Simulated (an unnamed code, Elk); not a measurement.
**Do Elk and the unnamed code agree on LaAs (Fm-3m)?**

```
CELL_PARAMETERS angstrom
0.00000 3.07550 3.07550
3.07550 0.00000 3.07550
3.07550 3.07550 0.00000
ATOMIC_POSITIONS crystal
La 0.50000 0.50000 0.50000
As 0.00000 0.00000 0.00000
```

Cell and positions are as listed in the database, not relaxed. Both programs use PBEsol, scalar-relativistic bands, a 8×8×8 mesh for the density and a 12×12×12 mesh for the levels. Elk 11.2.3 with local patches: APW+lo, RKmax 7.5, extra and conduction local orbitals on the fine mesh. The unnamed code: LAPW with a basis error target of 1 meV/atom.

**Question.** How do the interband spectra along x compare, as means of ε₂ over windows of 3 eV (independent particles; Gaussian lines of σ = 0.15 eV in the unnamed code, Lorentzian lines of half width 0.14 eV in Elk)?

**Answer.** 

```json
{"window (eV)": "3 to 6", "Elk": "9.81", "unnamed code": "10.25", "unnamed code/Elk": "1.04"}
{"window (eV)": "6 to 9", "Elk": "4.02", "unnamed code": "3.99", "unnamed code/Elk": "0.99"}
{"window (eV)": "9 to 12", "Elk": "1.29", "unnamed code": "1.23", "unnamed code/Elk": "0.96"}
{"window (eV)": "12 to 15", "Elk": "0.86", "unnamed code": "0.84", "unnamed code/Elk": "0.98"}
{"window (eV)": "15 to 18", "Elk": "0.73", "unnamed code": "0.70", "unnamed code/Elk": "0.95"}
{"window (eV)": "18 to 21", "Elk": "1.80", "unnamed code": "1.90", "unnamed code/Elk": "1.06"}
{"window (eV)": "21 to 24", "Elk": "0.66", "unnamed code": "0.61", "unnamed code/Elk": "0.93"}
{"window (eV)": "24 to 27", "Elk": "0.34", "unnamed code": "0.34", "unnamed code/Elk": "0.99"}
```

Lorentzian tails move some weight between windows, most of all next to a gap or a strong peak.

Limits of these numbers: these sums move with the mesh, by several per cent and more for small sheets; Fermi surface not resolved by the mesh.

Wall time of the runs with 2 atoms in the input: PBEsol band structure in the unnamed code, 90 s on one thread of Arm Neoverse V2. The times give a sense of scale. The hosts were shared, so the times are rough. The unnamed code was a development build.
